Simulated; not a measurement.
# Sn (I4/mmm): a series of runs

The runs below take Sn through relaxation of cell and atoms, with PBEsol+D4, RPBE+D3(BJ), RPBE+D4.

Everything below comes from runs of the program. Logs are shortened: lines on timing, memory, paths and dates and some standing lists are left out, and cuts for length are marked.

### 1 Starting point

It takes space group I4/mmm (No. 139, tetragonal). Conventional cell: a = 4.058 Å, b = 4.058 Å, c = 3.322 Å, α = 90.00°, β = 90.00°, γ = 90.00°. Sn (site symmetry 4/mmm) has 10 Sn at 3.32 Å as nearest neighbours.

This isn't the form of Sn at room conditions, which is tetragonal (white tin).

### 2 Relaxation of cell and atoms, PBEsol+D4

input.yaml

```yaml
crystal:
  lattice:
    - [-2.029189411, 2.029189411, 1.6607599896]
    - [2.029189411, -2.029189411, 1.6607599896]
    - [2.029189411, 2.029189411, -1.6607599896]
  atoms:
    - { symbol: Sn, position: [0.0, 0.0, 0.0] }
hamiltonian:
  xc: pbesol
  pseudopotentials: { kind: paw }
  dispersion: d4
kpoints:
  mp_grid: { grid: [10, 10, 10] }
scf:
  occupations: { method: fermi_dirac, width: 0.05 }
output:
  forces: true
  stress: true
  eigenvalues: true
  write_density: true
  write_potential: true
  elf: true
  volumetric_format: npy
relax:
  f_tol: 0.01
  max_steps: 40
  cell: { stress_tol: 0.05 }
```

Potentials or basis: built-in PAW.

Run with:

```console
> dft run input.yaml --threads 2 --pin off --max-ram 5632MiB --backend cpu --events-out ev --progress --plain --runs-dir out
```

Log:

```text
Warning: RAYON_NUM_THREADS=2 ignored (pool sized by the plan → 2); use --threads N
Engine: dft, aarch64-unknown-linux-gnu
Pseudopotentials: kind: paw
Pseudopotential: Sn, paw, valence charge 14, recommended cutoff 420 eV (normal), Sn.paw
Functional definition: PBEsol
  exchange = pbesol_x
  correlation = pbesol_c
Crystal: 1 atoms, lattice volume = 27.353 Å³
Basis set: ecut = 420 eV, 545 PW (Γ), exchange–correlation on 48×48×48 points (8 copies of the dense FFT grid, shifted against one another)
Bands: 11, of which v1, the nominal top of the filled ones, is band 7 counted from 1 (6 counted from 0)
Symmetry: 16 space group operations
Space group: I4/mmm (ITA 139), of the structure as read, at distance tolerance 3.0e-5 Å
k-points: 102 of 1000
Non-local potential: Sn, projectors of the file, l = 0: 2, l = 1: 2, l = 2: 2, l = 3: 2
PAW form: soft (Blöchl's): semilocal exchange-correlation on the pseudo side does not see the compensation charge
PAW frozen core: Sn, regenerated for the run's functional, and the local potential with it (the file was generated under x = pbe(κ = 0.804, μ = 0.2195149727645171), c = pbe(β = 0.06672455060314922))
PAW one-centre angular grid: Sn, 590 points (default); XC on 64 Gauss nodes
Initial density: superposition of atomic densities (neutral atoms: chi_scale 0, normalization atom), corrected by the library's trained network
Initial wavefunctions: pseudopotential atomic-orbital guess
Functional: x = pbesol(κ = 0.804, μ = 0.12345679012345678), c = pbesol(β = 0.046)
SCF iter   1: F=—  HF=-5949.995132 eV  |F-HF|=—  |Δ(HF+E_count)|=         —  Δρ=2.55e-3  dr2=1.03e-3  ethr=1.77e-3  ⟨swp⟩=5.8  Hψ=6724  notcnv=0
preconditioner: auto → none  [metal: Δε(μ)=0.136 eV  Ē_g=23.040 eV  σ=0.050 eV  W_gap=0.50  n_scr=4 (ndim 8)  ℏωp=26.6 eV  f_vac=0.000  D(μ)=0.58/eV (n_scr^D=0)  sad-step TF]
SCF iter   2: F=—  HF=-5949.994066 eV  |F-HF|=—  |Δ(HF+E_count)|=   1.07e-3  Δρ=1.44e-3  dr2=3.60e-4  ethr=7.37e-6  ⟨swp⟩=1.9  Hψ=2043  notcnv=0
SCF iter   3: F=—  HF=-5949.993961 eV  |F-HF|=—  |Δ(HF+E_count)|=   1.05e-4  Δρ=4.92e-4  dr2=4.62e-5  ethr=2.57e-6  ⟨swp⟩=2.0  Hψ=1817  notcnv=0
SCF iter   4: F=—  HF=-5949.993918 eV  |F-HF|=—  |Δ(HF+E_count)|=   4.31e-5  Δρ=5.01e-5  dr2=6.21e-7  ethr=3.30e-7  ⟨swp⟩=2.0  Hψ=1817  notcnv=0
SCF iter   5: F=—  HF=-5949.993918 eV  |F-HF|=—  |Δ(HF+E_count)|=   4.87e-8  Δρ=3.59e-5  dr2=2.97e-7  ethr=4.44e-9  ⟨swp⟩=1.0  Hψ=1105  notcnv=0
SCF iter   6: F=-5949.993918 eV  HF=-5949.993918 eV  |F-HF|=6.06e-8  |Δ(HF+E_count)|=   1.71e-7  Δρ=1.37e-5  dr2=3.93e-8  ethr=7.14e-10  ⟨swp⟩=6.7  Hψ=6470  notcnv=0
SCF 1 converged in 6 iterations: F = -5949.993918 eV  dr2 = 3.93e-8
relax step   1: F+E_penalty+E_count = -5949.99391790 eV  Δ(F+E_penalty+E_count) = +0.000e0 eV  max|allowed force component| = 0.000e0 eV/Å  Δτ_max = 0.0000 Å  P = -3.340 GPa  Ω = 27.353 Å³  (6 SCF iters, dr2 threshold 1.00e-7 eV, accepted)
Crystal: 1 atoms, lattice volume = 25.385 Å³
Basis set: ecut = 420 eV, 529 PW (Γ), exchange–correlation on 48×48×48 points (8 copies of the dense FFT grid, shifted against one another)
Initial density: handed on by an earlier stage of this run
Initial wavefunctions: those handed on with the density
iter 1 solved again at ethr=2.38e-6 eV; its pass at ethr=3.10e-3 eV (dr2=3.33e-4 eV) is discarded
SCF iter   1: F=—  HF=-5950.015468 eV  |F-HF|=—  |Δ(HF+E_count)|=         —  Δρ=1.27e-3  dr2=3.59e-4  ethr=2.38e-6  ⟨swp⟩=2.4  Hψ=10543  notcnv=0
preconditioner: auto → none  [metal: Δε(μ)=0.026 eV  Ē_g=23.456 eV  σ=0.050 eV  W_gap=0.13  n_scr=4 (ndim 8)  ℏωp=27.6 eV  f_vac=0.000  D(μ)=0.50/eV (n_scr^D=0)]
SCF iter   2: F=—  HF=-5950.015397 eV  |F-HF|=—  |Δ(HF+E_count)|=   7.08e-5  Δρ=6.52e-4  dr2=5.44e-5  ethr=2.38e-6  ⟨swp⟩=2.6  Hψ=1894  notcnv=0
SCF iter   3: F=—  HF=-5950.015405 eV  |F-HF|=—  |Δ(HF+E_count)|=   7.89e-6  Δρ=1.28e-4  dr2=2.77e-6  ethr=3.89e-7  ⟨swp⟩=1.0  Hψ=1122  notcnv=0
SCF iter   4: F=-5950.015406 eV  HF=-5950.015406 eV  |F-HF|=3.34e-9  |Δ(HF+E_count)|=   8.18e-7  Δρ=7.77e-6  dr2=1.99e-8  ethr=7.14e-10  ⟨swp⟩=7.3  Hψ=8019  notcnv=0
SCF 2 converged in 4 iterations: F = -5950.015406 eV  dr2 = 1.99e-8
relax step   2: F+E_penalty+E_count = -5950.01540591 eV  Δ(F+E_penalty+E_count) = -2.149e-2 eV  max|allowed force component| = 0.000e0 eV/Å  Δτ_max = 0.0000 Å  P = +0.438 GPa  Ω = 25.385 Å³  energy of the carried Pulay correction = +4.184e-4 eV  (4 SCF iters, dr2 threshold 1.00e-7 eV, accepted)
Crystal: 1 atoms, lattice volume = 25.563 Å³
iter 1 solved again at ethr=6.13e-8 eV; its pass at ethr=3.10e-3 eV (dr2=8.58e-6 eV) is discarded
SCF iter   1: F=—  HF=-5950.015864 eV  |F-HF|=—  |Δ(HF+E_count)|=         —  Δρ=1.72e-4  dr2=8.02e-6  ethr=6.13e-8  ⟨swp⟩=3.0  Hψ=10252  notcnv=0
preconditioner: auto → none  [metal: Δε(μ)=0.041 eV  Ē_g=23.450 eV  σ=0.050 eV  W_gap=0.20  n_scr=4 (ndim 8)  ℏωp=27.5 eV  f_vac=0.000  D(μ)=0.56/eV (n_scr^D=0)]
SCF iter   2: F=—  HF=-5950.015862 eV  |F-HF|=—  |Δ(HF+E_count)|=   1.39e-6  Δρ=8.06e-5  dr2=1.36e-6  ethr=5.73e-8  ⟨swp⟩=1.7  Hψ=1505  notcnv=0
SCF iter   3: F=-5950.015862 eV  HF=-5950.015862 eV  |F-HF|=9.27e-9  |Δ(HF+E_count)|=   9.36e-9  Δρ=1.25e-5  dr2=3.22e-8  ethr=7.14e-10  ⟨swp⟩=7.5  Hψ=6964  notcnv=0
SCF 3 converged in 3 iterations: F = -5950.015862 eV  dr2 = 3.22e-8
relax step   3: F+E_penalty+E_count = -5950.01586230 eV  Δ(F+E_penalty+E_count) = -4.564e-4 eV  max|allowed force component| = 0.000e0 eV/Å  Δτ_max = 0.0000 Å  P = -0.053 GPa  Ω = 25.563 Å³  energy of the carried Pulay correction = +3.773e-4 eV  (3 SCF iters, dr2 threshold 1.00e-7 eV, accepted)
Crystal: 1 atoms, lattice volume = 25.537 Å³
iter 1 solved again at ethr=1.04e-9 eV; its pass at ethr=3.10e-3 eV (dr2=1.46e-7 eV) is discarded
SCF iter   1: F=—  HF=-5950.015879 eV  |F-HF|=—  |Δ(HF+E_count)|=         —  Δρ=2.66e-5  dr2=1.50e-7  ethr=1.04e-9  ⟨swp⟩=3.1  Hψ=10062  notcnv=0
preconditioner: auto → none  [metal: Δε(μ)=0.035 eV  Ē_g=23.453 eV  σ=0.050 eV  W_gap=0.17  n_scr=4 (ndim 8)  ℏωp=27.5 eV  f_vac=0.000  D(μ)=0.57/eV (n_scr^D=0)]
SCF iter   2: F=—  HF=-5950.015879 eV  |F-HF|=—  |Δ(HF+E_count)|=   9.89e-8  Δρ=1.32e-5  dr2=2.98e-8  ethr=1.04e-9  ⟨swp⟩=1.0  Hψ=1122  notcnv=0
SCF iter   3: F=-5950.015879 eV  HF=-5950.015879 eV  |F-HF|=1.30e-10  |Δ(HF+E_count)|=   1.22e-9  Δρ=1.33e-6  dr2=2.83e-10  ethr=1.20e-10  ⟨swp⟩=7.1  Hψ=5416  notcnv=0
SCF 4 converged in 3 iterations: F = -5950.015879 eV  dr2 = 2.83e-10
relax step   4: F+E_penalty+E_count = -5950.01587863 eV  Δ(F+E_penalty+E_count) = -1.633e-5 eV  max|allowed force component| = 0.000e0 eV/Å  Δτ_max = 0.0000 Å  P = +0.000 GPa  Ω = 25.537 Å³  energy of the carried Pulay correction = +3.828e-4 eV  (3 SCF iters, dr2 threshold 1.68e-8 eV, accepted)
Initial wavefunctions: pseudopotential atomic-orbital guess (no wavefunctions were taken with the density)
iter 1 solved again at ethr=1.53e-7 eV; its pass at ethr=3.10e-3 eV (dr2=2.14e-5 eV) is discarded
SCF iter   1: F=—  HF=-5950.015475 eV  |F-HF|=—  |Δ(HF+E_count)|=         —  Δρ=7.58e-5  dr2=2.13e-7  ethr=1.53e-7  ⟨swp⟩=2.8  Hψ=9390  notcnv=0
preconditioner: auto → none  [metal: Δε(μ)=0.035 eV  Ē_g=23.454 eV  σ=0.050 eV  W_gap=0.17  n_scr=4 (ndim 8)  ℏωp=27.5 eV  f_vac=0.000  D(μ)=0.57/eV (n_scr^D=0)]
SCF iter   2: F=—  HF=-5950.015477 eV  |F-HF|=—  |Δ(HF+E_count)|=   1.77e-6  Δρ=3.54e-5  dr2=4.70e-8  ethr=1.52e-9  ⟨swp⟩=2.0  Hψ=1779  notcnv=0
SCF iter   3: F=—  HF=-5950.015477 eV  |F-HF|=—  |Δ(HF+E_count)|=   8.64e-8  Δρ=6.75e-6  dr2=1.64e-9  ethr=3.36e-10  ⟨swp⟩=2.0  Hψ=1332  notcnv=0
SCF iter   4: F=—  HF=-5950.015477 eV  |F-HF|=—  |Δ(HF+E_count)|=   4.39e-9  Δρ=8.76e-7  dr2=7.81e-11  ethr=1.17e-11  ⟨swp⟩=2.0  Hψ=1838  notcnv=0
SCF iter   5: F=-5950.015477 eV  HF=-5950.015477 eV  |F-HF|=4.55e-12  |Δ(HF+E_count)|=  2.36e-11  Δρ=2.62e-8  dr2=1.09e-13  ethr=1.00e-12  ⟨swp⟩=5.0  Hψ=3891  notcnv=0
SCF 5 converged in 5 iterations: F = -5950.015477 eV  dr2 = 1.09e-13
relax step   5: F+E_penalty+E_count = -5950.01547720 eV  Δ(F+E_penalty+E_count) = +4.014e-4 eV  max|allowed force component| = 0.000e0 eV/Å  Δτ_max = 0.0000 Å  P = -0.001 GPa  Ω = 25.537 Å³  stress off target by 1.38e-2 GPa  SCF on the basis re-selected at this cell (its energy is not comparable with the rows above)  (5 SCF iters)
basis re-selected at this cell: Δ(F+E_penalty+E_count) = +4.014e-4 eV, ΔP = -0.001 GPa vs the last step (what re-selecting the basis moved, of the pressure what is left beyond the Pulay correction that the steps carried, after the strain that the cell walked since its last selection, with what the two solves' SCF thresholds leave and, on support functions, any second-order correction that the steps lacked; it is no measure of the basis error at this ecutwfc). This SCF's stress stands 1.38e-2 GPa from its target on what of the cell is left free (relax.cell.stress_tol is 5.00e-2 GPa) and its largest allowed force component is 0.00e0 eV/Å (relax.f_tol is 1.00e-2 eV/Å): within both
SCF converged after 5 iterations
Free energy (F): -5950.015477 eV
Harris-Foulkes:  -5950.015477 eV  (|F-HF|=4.55e-12)
Internal energy: -5950.011027 eV  (E = F + TS)
E sigma→0 (E₀):  -5950.013252 eV
Entropy (-TS):   -0.004451 eV (-4.451 meV/atom)
Fermi energy:    11.611514 eV
--- Per-component energies (eV) ---
  E_band       = -70.004506
  E_kinetic    = 187.273811
  E_local      = -784.424715  (includes V_loc(G=0)·N_el)
  E_nonlocal   = -30.780893
  E_hartree    = 504.147137
  E_xc         = -380.044335
  E_vxc        = -97.820011  (∫ρ·V_xc dr)
  E_paw        = -4063.784291  (= ΣΔE_a)
  E_vpaw       = -352.546965  (= ΣTr[D̂ρ^β])
  E_aug_tail   = -0.000000  (compensation charges beyond the density's cutoff)
  E_ewald      = -1382.420979
  E_disp       = -0.261601  (pairwise vdW)
  E_core_change = 0.284840  (= ΣΔE_core)
  E_smearing   = -0.004451  (= −TS)
  E_closure    = 0.000000  (closes the sum)
  Σ components = -5950.015477   (vs F -5950.015477, Δ=0.00e0)
--- Forces (eV/Å), atoms counted from 1 ---
  atom   1  Sn     0.00000000    -0.00000000    -0.00000000
  max |Σ_I F_I| component: 7.89e-31 eV/Å
--- Stress (GPa, compression-positive) ---
       -0.007923      -0.000000      -0.000000
       -0.000000      -0.007923       0.000000
       -0.000000       0.000000       0.013765
  P = ⅓ Tr σ = -0.0007 GPa (-0.007 kbar)
--- Band table (eV; the first three rows and the last of 102) ---
  k-point 0: bands = ["-9.9081", "-9.8268", "-9.8268", "-9.7993", "-9.6718", "0.0563", "19.0288", "19.0288", "21.5116", "22.5001", "23.7358"]
  k-point 1: bands = ["-9.8962", "-9.8299", "-9.8075", "-9.8048", "-9.6768", "0.2588", "16.8274", "19.1705", "20.8225", "23.1368", "23.6025"]
  k-point 2: bands = ["-9.8676", "-9.8382", "-9.8173", "-9.7567", "-9.6899", "0.8670", "13.6228", "19.5023", "19.5701", "22.9147", "22.9242"]
  k-point 101: bands = ["-9.9506", "-9.8801", "-9.6404", "-9.6404", "-9.6012", "8.6519", "10.0092", "10.0092", "13.8692", "14.6708", "17.5390"]
--- Relaxed structure (4 steps of the walk, 4 accepted, 1 SCFs on fresh bases) ---
  F+E_penalty+E_count = -5950.01547720 eV   max|allowed force component| = 0.000e0 eV/Å   (the final SCF, on the basis selected at the relaxed cell)
  cell:  # Å, volume = 25.5374 Å³
    - [-1.969587998931568, 1.969587998931568, 1.645754717647565]
    - [1.969587998931568, -1.969587998931568, 1.645754717647565]
    - [1.969587998931568, 1.969587998931568, -1.645754717647565]
  atoms:
    - { symbol: Sn, position: [0.0, 0.0, 0.0] }
```

It took 7.7 s on 2 threads of Arm Neoverse V1, shared host; peak memory 0.32 GiB.

Results:

- Free energy: -5950.0155 eV
- Relaxed volume: 25.54 Å³/atom
- Relaxed cell: a = 3.235 Å, b = 3.235 Å, c = 3.235 Å, α = 105.00°, β = 105.00°, γ = 118.85°
- Space group after relaxing (to 0.05 Å): I4/mmm (No. 139)
- Energy gained by relaxing: 21.6 meV/atom
- Ionic steps: 5
- Pressure after relaxing: 0.0 GPa
- Band gap on the k mesh: none (metal or under the smearing width)

Step by step:
| step | energy change (eV) | largest force (eV/Å) | volume (Å³) |
| --- | --- | --- | --- |
| 1 | 0.0000 | 0.0000 | 27.35 |
| 2 | -0.0215 | 0.0000 | 25.38 |
| 3 | -0.0219 | 0.0000 | 25.56 |
| 4 | -0.0220 | 0.0000 | 25.54 |
| 5 | -0.0216 | 0.0000 | 25.54 |

Final structure:
```cif
data_structure
_symmetry_space_group_name_H-M 'P 1'
_symmetry_Int_Tables_number 1
_cell_length_a 3.2353
_cell_length_b 3.2353
_cell_length_c 3.2353
_cell_angle_alpha 104.997
_cell_angle_beta 104.997
_cell_angle_gamma 118.847
_cell_volume 25.54
loop_
_atom_site_label
_atom_site_type_symbol
_atom_site_fract_x
_atom_site_fract_y
_atom_site_fract_z
_atom_site_occupancy
Sn1 Sn 0.00000 0.00000 0.00000 1
```

Caveat: the plane-wave basis is chosen anew once the cell has moved, so the energies of steps on either side of that aren't comparable; pairwise dispersion overbinds metals, which lowers pressure and volume; the PAW data sets come from PBE, with cores solved anew for the run's functional, which leaves a small shift of forces and pressure.

### 3 Relaxation of cell and atoms, RPBE+D3(BJ)

Edit input.yaml of step 2 so:

```diff
@@ -8,5 +8,5 @@
 hamiltonian:
-  xc: pbesol
+  xc: rpbe
   pseudopotentials: { kind: paw }
-  dispersion: d4
+  dispersion: d3bj
 kpoints:
@@ -19,6 +19,2 @@
   eigenvalues: true
-  write_density: true
-  write_potential: true
-  elf: true
-  volumetric_format: npy
 relax:
```

Potentials or basis: built-in PAW.

Run with:

```console
> dft run input.yaml --threads 2 --pin off --max-ram 5632MiB --backend cpu --events-out ev --progress --plain --runs-dir out
```

Wall time 13 s (2 threads of Arm Neoverse V1, shared host); peak memory 0.33 GiB.

It converged, with:

```
Free energy                            : -6035.1594 eV
Relaxed volume                         : 20.68 Å³/atom
Relaxed cell                           : a = 3.005 Å, b = 3.005 Å, c = 3.005 Å, α = 106.34°, β = 106.34°, γ = 115.93°
Space group after relaxing (to 0.05 Å) : I4/mmm (No. 139)
Energy gained by relaxing              : 459.3 meV/atom
Ionic steps                            : 8
Pressure after relaxing                : 0.0 GPa
Band gap on the k mesh                 : none (metal or under the smearing width)
```

Step by step:
| step | energy change (eV) | largest force (eV/Å) | volume (Å³) |
| --- | --- | --- | --- |
| 1 | 0.0000 | 0.0000 | 27.35 |
| 2 | -0.3314 | 0.0000 | 23.63 |
| 3 | -0.4530 | 0.0000 | 20.77 |
| 4 | -0.4602 | 0.0000 | 20.62 |
| 5 | -0.4605 | 0.0000 | 20.68 |
| 6 | -0.4606 | 0.0000 | 20.68 |
| 7 | -0.4606 | 0.0000 | 20.68 |
| 8 | -0.4593 | 0.0000 | 20.68 |

Final structure:
```
Sn
1.0
    -1.80124    1.80124    1.59377
     1.80124   -1.80124    1.59377
     1.80124    1.80124   -1.59377
Sn
1
Direct
  0.00000 0.00000 0.00000
```

Levels at points of the mesh, in eV from the Fermi level:
```
              k point  band 3  band 4  band 5  band 6  band 7  band 8  band 9  band 10  band 11
   (0.00, 0.00, 0.00)  -21.91  -21.75  -21.60  -13.41    9.67    9.67   12.09    12.86    12.86
  (0.00, 0.00, -0.50)  -21.76  -21.68  -21.49   -7.50   -6.32    6.25    8.11    11.02    11.41
  (0.00, -0.50, 0.00)  -21.68  -21.59  -21.47   -6.29   -5.87    4.07    5.47     8.52     9.06
(-0.50, -0.50, -0.50)  -21.53  -21.53  -21.48   -1.79   -1.79   -1.26    1.32     3.01     5.32
```

Caveat: the volume moved by over 15 %; the plane-wave basis is chosen anew once the cell has moved, so the energies of steps on either side of that aren't comparable; pairwise dispersion overbinds metals, which lowers pressure and volume; the PAW data sets come from PBE, with cores solved anew for the run's functional, which leaves a small shift of forces and pressure.

### 4 Relaxation of cell and atoms, RPBE+D4

Edit input.yaml of step 3 so:

```diff
@@ -10,3 +10,3 @@
   pseudopotentials: { kind: paw }
-  dispersion: d3bj
+  dispersion: d4
 kpoints:
```

Run with:

```console
> dft run input.yaml --threads 2 --pin off --max-ram 5632MiB --backend cpu --events-out ev --progress --plain --runs-dir out
```

It took 9.7 s on 2 threads of Arm Neoverse V1, shared host; peak memory 0.32 GiB.

It converged, with:

* Free energy: -6033.4568 eV
* Relaxed volume: 26.28 Å³/atom
* Relaxed cell: a = 3.266 Å, b = 3.266 Å, c = 3.266 Å, α = 105.08°, β = 105.08°, γ = 118.67°
* Space group after relaxing (to 0.05 Å): I4/mmm (No. 139)
* Energy gained by relaxing: 8.4 meV/atom
* Ionic steps: 6
* Pressure after relaxing: 0.0 GPa
* Band gap on the k mesh: none (metal or under the smearing width)

The path:
| step | energy change (eV) | largest force (eV/Å) | volume (Å³) |
| --- | --- | --- | --- |
| 1 | 0.0000 | 0.0000 | 27.35 |
| 2 | -0.0085 | 0.0000 | 26.27 |
| 3 | -0.0086 | 0.0000 | 26.29 |
| 4 | -0.0083 | 0.0000 | 26.29 |
| 5 | -0.0084 | 0.0000 | 26.28 |
| 6 | -0.0084 | 0.0000 | 26.28 |

Final structure:
```xyz
1
Lattice="-1.9863 1.9863 1.6655 1.9863 -1.9863 1.6655 1.9863 1.9863 -1.6655" Properties=species:S:1:pos:R:3 pbc="T T T"
Sn    0.0000    0.0000    0.0000
```

Levels at points of the mesh, in eV from the Fermi level:
| k point | band 4 | band 5 | band 6 | band 7 | band 8 | band 9 | band 10 | band 11 |
| --- | --- | --- | --- | --- | --- | --- | --- | --- |
| (0.00, 0.00, 0.00) | -21.55 | -21.44 | -11.31 | 7.30 | 7.30 | 9.62 | 10.70 | 11.96 |
| (0.00, 0.00, -0.50) | -21.48 | -21.39 | -7.21 | -4.87 | 5.73 | 7.80 | 10.30 | 10.70 |
| (0.00, -0.50, 0.00) | -21.42 | -21.38 | -5.83 | -4.39 | 3.25 | 4.60 | 7.44 | 7.52 |
| (-0.50, -0.50, -0.50) | -21.41 | -21.37 | -2.97 | -1.52 | -1.52 | 2.19 | 3.06 | 5.75 |

Caveat: the plane-wave basis is chosen anew once the cell has moved, so the energies of steps on either side of that aren't comparable; pairwise dispersion overbinds metals, which lowers pressure and volume; the PAW data sets come from PBE, with cores solved anew for the run's functional, which leaves a small shift of forces and pressure.

### 5 Overview

| level | gap on the mesh (eV) | pressure (GPa) | relaxed volume (Å³/atom) |
| --- | --- | --- | --- |
| PBEsol+D4 | none | 0.0 | 25.54 |
| RPBE+D3(BJ) | none | 0.0 | 20.68 |
| RPBE+D4 | none | 0.0 | 26.28 |

Alike in all rows: task relaxation of cell and atoms; potentials or basis built-in PAW; no spin polarisation; cell relaxed; k mesh 10 × 10 × 10; cutoff (eV) 420; smearing fermi-dirac 0.05 eV.

Caveats: the plane-wave basis is chosen anew once the cell has moved, so the energies of steps on either side of that aren't comparable; pairwise dispersion overbinds metals, which lowers pressure and volume; the PAW data sets come from PBE, with cores solved anew for the run's functional, which leaves a small shift of forces and pressure; the volume moved by over 15 % (some runs).

Absolute energies hang on the potentials; compare differences alone.
